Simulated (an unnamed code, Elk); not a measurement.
# Te2Rh: computed DOS

```cif
data_structure
_symmetry_space_group_name_H-M 'P-3m1'
_symmetry_Int_Tables_number 164
_cell_length_a 3.9200
_cell_length_b 3.9200
_cell_length_c 5.4100
_cell_angle_alpha 90.000
_cell_angle_beta 90.000
_cell_angle_gamma 120.000
_cell_volume 71.99
loop_
_atom_site_label
_atom_site_type_symbol
_atom_site_symmetry_multiplicity
_atom_site_Wyckoff_symbol
_atom_site_fract_x
_atom_site_fract_y
_atom_site_fract_z
_atom_site_occupancy
Te1 Te 2 d 0.33333 0.66667 0.25000 1
Rh1 Rh 1 a 0.00000 0.00000 0.00000 1
```

The runs use the primitive cell with vectors (3.920, 0.000, 0.000), (-1.960, 3.395, 0.000), (0.000, 0.000, 5.410) Å, to which the k mesh refers.

The cell is COD entry 9009118, as deposited and not checked against the literature; nothing was relaxed. Its inner coordinates are ideal values, not refined ones.

Spin polarisation is left out, and whether a magnetic state lies lower isn't shown here.

No spin–orbit coupling, which matters for the heavy atoms here.

Method: DFT, PBE, all-electron APW+lo, Dirac cores, scalar-relativistic bands (Elk 11.2.3 with local patches).

Numerical set-up: a Γ-centred 10×10×6 k mesh, Fermi–Dirac smearing of 0.0816 eV, R·Kmax = 8 on the mean sphere radius, lmax = 10, no spin polarisation; the unnamed code's LAPW agrees with Elk's plain run of this crystal in finding no gap (where the two part, Elk's levels and gaps are left out).

States per eV and cell, averaged over 0.4 eV, from -6.3 to 5.9 eV, with energies (bin centres) from the Fermi level; empty bins are left out. The partial columns, the largest 4 alone, are parts inside the muffin-tin spheres by angular momentum, or the part between the spheres (interstitial), summed over atoms of an element.

```json
{"E (eV)": "-6.2", "total": "0.03", "interstitial": "0.02", "Rh d": "0.00", "Te p": "0.01", "Te s": "0.00"}
{"E (eV)": "-5.8", "total": "0.58", "interstitial": "0.32", "Rh d": "0.07", "Te p": "0.15", "Te s": "0.01"}
{"E (eV)": "-5.4", "total": "2.22", "interstitial": "1.20", "Rh d": "0.32", "Te p": "0.56", "Te s": "0.03"}
{"E (eV)": "-5.0", "total": "2.84", "interstitial": "1.50", "Rh d": "0.46", "Te p": "0.72", "Te s": "0.04"}
{"E (eV)": "-4.7", "total": "1.97", "interstitial": "0.95", "Rh d": "0.44", "Te p": "0.48", "Te s": "0.03"}
{"E (eV)": "-4.3", "total": "3.39", "interstitial": "1.34", "Rh d": "1.16", "Te p": "0.74", "Te s": "0.04"}
{"E (eV)": "-3.9", "total": "3.81", "interstitial": "1.40", "Rh d": "1.43", "Te p": "0.81", "Te s": "0.05"}
{"E (eV)": "-3.5", "total": "2.56", "interstitial": "1.02", "Rh d": "0.85", "Te p": "0.55", "Te s": "0.05"}
{"E (eV)": "-3.1", "total": "3.30", "interstitial": "1.24", "Rh d": "1.23", "Te p": "0.66", "Te s": "0.05"}
{"E (eV)": "-2.7", "total": "3.44", "interstitial": "1.12", "Rh d": "1.60", "Te p": "0.58", "Te s": "0.04"}
{"E (eV)": "-2.3", "total": "2.57", "interstitial": "0.84", "Rh d": "1.24", "Te p": "0.40", "Te s": "0.01"}
{"E (eV)": "-2.0", "total": "3.43", "interstitial": "0.98", "Rh d": "1.92", "Te p": "0.40", "Te s": "0.02"}
{"E (eV)": "-1.6", "total": "4.57", "interstitial": "1.16", "Rh d": "2.76", "Te p": "0.45", "Te s": "0.04"}
{"E (eV)": "-1.2", "total": "3.31", "interstitial": "0.95", "Rh d": "1.69", "Te p": "0.52", "Te s": "0.03"}
{"E (eV)": "-0.8", "total": "2.76", "interstitial": "0.89", "Rh d": "1.09", "Te p": "0.63", "Te s": "0.04"}
{"E (eV)": "-0.4", "total": "2.43", "interstitial": "0.82", "Rh d": "0.81", "Te p": "0.65", "Te s": "0.05"}
{"E (eV)": "0.0", "total": "1.68", "interstitial": "0.60", "Rh d": "0.43", "Te p": "0.55", "Te s": "0.03"}
{"E (eV)": "0.4", "total": "0.94", "interstitial": "0.34", "Rh d": "0.21", "Te p": "0.33", "Te s": "0.02"}
{"E (eV)": "0.7", "total": "0.60", "interstitial": "0.21", "Rh d": "0.15", "Te p": "0.20", "Te s": "0.02"}
{"E (eV)": "1.1", "total": "1.08", "interstitial": "0.35", "Rh d": "0.39", "Te p": "0.26", "Te s": "0.05"}
{"E (eV)": "1.5", "total": "1.86", "interstitial": "0.61", "Rh d": "0.69", "Te p": "0.43", "Te s": "0.07"}
{"E (eV)": "1.9", "total": "2.06", "interstitial": "0.70", "Rh d": "0.69", "Te p": "0.55", "Te s": "0.06"}
{"E (eV)": "2.3", "total": "2.40", "interstitial": "0.80", "Rh d": "0.72", "Te p": "0.76", "Te s": "0.04"}
{"E (eV)": "2.7", "total": "2.37", "interstitial": "0.75", "Rh d": "0.71", "Te p": "0.82", "Te s": "0.04"}
{"E (eV)": "3.1", "total": "0.88", "interstitial": "0.26", "Rh d": "0.27", "Te p": "0.32", "Te s": "0.01"}
{"E (eV)": "3.4", "total": "0.01", "interstitial": "0.00", "Rh d": "0.00", "Te p": "0.01", "Te s": "0.00"}
{"E (eV)": "4.2", "total": "0.02", "interstitial": "0.01", "Rh d": "0.00", "Te p": "0.00", "Te s": "0.00"}
{"E (eV)": "4.6", "total": "0.22", "interstitial": "0.15", "Rh d": "0.01", "Te p": "0.01", "Te s": "0.01"}
{"E (eV)": "5.0", "total": "1.28", "interstitial": "0.85", "Rh d": "0.09", "Te p": "0.08", "Te s": "0.04"}
{"E (eV)": "5.4", "total": "2.09", "interstitial": "1.38", "Rh d": "0.13", "Te p": "0.14", "Te s": "0.06"}
{"E (eV)": "5.8", "total": "1.81", "interstitial": "1.22", "Rh d": "0.09", "Te p": "0.13", "Te s": "0.06"}
```

Which of the resolved shells contributes most within 0.3 eV of the Fermi level?

Te p, with 34 % of all states there; Rh d follows with 24 %.

Where is the centre of the filled Rh d states between -15 eV and the top of the filled states?

-2.56 eV from the Fermi level.

Wall time with 3 atoms in the input: unnamed code, 77 s, on one thread (processor not recorded). Time covers all that its run computed. The unnamed code was a development build.
